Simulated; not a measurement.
# Li2O with Br replacing O: a run for the field gradients

```yaml
crystal:
  lattice:
    - [0.0, 4.61, 4.61]
    - [4.61, 0.0, 4.61]
    - [4.61, 4.61, 0.0]
  atoms:
    - { symbol: Li, position: [0.142549561, 0.142549561, 0.1432120697] }
    - { symbol: Li, position: [0.1424972011, 0.1424972011, 0.5731748464] }
    - { symbol: Li, position: [0.1425311345, 0.5724082687, 0.1431934011] }
    - { symbol: Li, position: [0.1381028299, 0.6206296924, 0.6216366874] }
    - { symbol: Li, position: [0.5724082687, 0.1425311345, 0.1431934011] }
    - { symbol: Li, position: [0.6206296924, 0.1381028299, 0.6216366874] }
    - { symbol: Li, position: [0.6207101071, 0.6207101071, 0.1388627193] }
    - { symbol: Li, position: [0.6205454065, 0.6205454065, 0.6215566745] }
    - { symbol: Li, position: [0.3792898929, 0.3792898929, 0.3802829335] }
    - { symbol: Li, position: [0.3794545935, 0.3794545935, 0.8626474874] }
    - { symbol: Li, position: [0.3793703076, 0.8618971701, 0.3803692097] }
    - { symbol: Li, position: [0.4275917313, 0.8574688655, 0.8581328043] }
    - { symbol: Li, position: [0.8618971701, 0.3793703076, 0.3803692097] }
    - { symbol: Li, position: [0.8574688655, 0.4275917313, 0.8581328043] }
    - { symbol: Li, position: [0.857450439, 0.857450439, 0.4283111918] }
    - { symbol: Li, position: [0.8575027989, 0.8575027989, 0.8581692487] }
    - { symbol: Br, position: [0.0, 0.0, 0.0007616699], spin: 1.0 }
    - { symbol: O, position: [0.0, 0.0, 0.5007902163] }
    - { symbol: O, position: [3.98695e-05, 0.500074928, 0.0005998915] }
    - { symbol: O, position: [-3.98695e-05, 0.499925072, 0.500714689] }
    - { symbol: O, position: [0.500074928, 3.98695e-05, 0.0005998915] }
    - { symbol: O, position: [0.499925072, -3.98695e-05, 0.500714689] }
    - { symbol: O, position: [0.5, 0.5, 0.0005589112] }
    - { symbol: O, position: [0.5, 0.5, 0.5007849156] }
magnetization:
  spin_polarized: true
  spin_orbit: true
kpoints:
  mp_grid: { grid: [4, 4, 4] }
scf:
  occupations: { method: fermi_dirac, width: 0.01 }
  max_iter: 80
hamiltonian:
  xc: pbe
  pseudopotentials: { kind: nc }
output:
  forces: true
  stress: true
  populations: true
  efg:
    quadrupole_moments_barn: { Li: -0.0401, Br: 0.2579, O: -0.02558 }
    contact_densities: true
```

```sh
dft run input.yaml --threads 1 --pin off --max-ram 3072MiB --backend cpu --events-out ev --progress --plain --runs-dir out
```

Task: Does this calculation finish, and if not, why?

Result: The input was rejected before any iteration. The input holds spin-orbit coupling on scalar files. The program says:

```
Error: 3 input errors — fix all and re-run
  1. inconsistent input (magnetization.spin_orbit, magnetization.noncollinear): true requires noncollinear: true — spin–orbit coupling acts on 2-spinor wavefunctions; set both flags
  2. inconsistent input (magnetization.spin_orbit, hamiltonian.pseudopotentials.kind): true requires a fully-relativistic hamiltonian.pseudopotentials.kind (nc_fr or paw_fr), or kind: all_electron without datasets and paw, which then solves Dirac's equation on LAPW. paw_fr resolves this project's PAW files (source: dft) by j as it reads them
```

Against a sound input the change was `magnetization`: {spin_polarized: true} → {spin_polarized: true, spin_orbit: true}; `hamiltonian.pseudopotentials`: {kind: paw} → {kind: nc}; `scf.max_iter`: not typed → 80.

With the sound settings the run converges and gives V_zz (10²¹ V/m²) Li1 0.29 (η 0.00), Li4 -0.015 (η 0.22), O18 -1.75 (η 0.19), and under 0.004 at the other sites; a site carries the number of its first atom in the input. These hold for the positions as typed, which a relaxation reached. The defect repeats with the cell of 24 atoms, so it feels its images: sites between two images don't show the values beside a lone defect, and zeros or small values of η there can come from the images' arrangement. The centre was started off its lattice site, so that it could distort. The defect cell has no gap above 0.1 eV on its mesh, so the values can hang on the smearing and the k-mesh. With these PAW files V_zz is typically within 2 to 3 % of all-electron values, but misses above 10 % occur on Li. The cell keeps the host's lattice, where the PBE pressure is 12 GPa. The start moments die out, and the run ends without spin.
